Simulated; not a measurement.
Runs of the program on NbRu3. It takes space group Pm-3m (No. 221, cubic). Conventional cell: a = 3.885 Å, b = 3.885 Å, c = 3.885 Å, α = 90.00°, β = 90.00°, γ = 90.00°. Around Ru (site symmetry 4/mmm) lie 8 Ru at 2.75 Å and 4 Nb at 2.75 Å. Nb (site symmetry m-3m) is surrounded by 12 Ru at 2.75 Å. The cell comes from a database or a generator and needn't be the stable form of this composition.

```tsv
task	level	spin	k mesh	cutoff (eV)	points for each segment of the path	atoms under strain	gap on the mesh (eV)	pressure (GPa)	V0 of scaled cells (Å³/atom)	B0 (GPa)
equation of state	r2SCAN	off	7 × 7 × 7	500	-	-	-	-	14.50	(a)
band structure	PBEsol	SOC, no magnetisation	7 × 7 × 7	420	14	-	none	-7.2	-	-
phonons	PBEsol	off	6 × 6 × 6	420	-	-	none	-	-	-
equation of state	LDA	off	7 × 7 × 7	420	-	-	-	-	14.01	311
elastic constants	PBEsol	off	6 × 6 × 6	420	-	clamped	none	-7.2	-	-
```

Alike in all rows: potentials or basis built-in PAW; cell as given; smearing fermi-dirac 0.05 eV.

Q: Fill in the values left out.

A: (a) 287.

Caveats: the PAW data sets come from PBE, with cores solved anew for the run's functional, which leaves a small shift of forces and pressure (some runs); the PAW data sets were made with another functional, which shifts forces and pressure a little (some runs); the cell is more than 3 GPa from zero pressure, which shifts response properties (some runs); elastic constants of metals need much finer meshes, so these are rough (some runs).

A k mesh can miss the band edges, and rows without SOC leave out spin-orbit coupling on Nb, Ru.

A gap of «none» marks a metal or a gap under the smearing width.

Wall time of the runs: LDA equation of state (4 atoms), 9.6 s; PBEsol elastic-constant run (4 atoms), 9.8 s; PBEsol phonon run, 24 s; r2SCAN equation of state (4 atoms), 24 s; PBEsol band structure with spin-orbit coupling (4 atoms), 48 s. They ran on 2 threads of Arm Neoverse V1 or Arm Neoverse V2. This isn't a like-for-like benchmark. The hosts were shared with other jobs. The program was a development build.
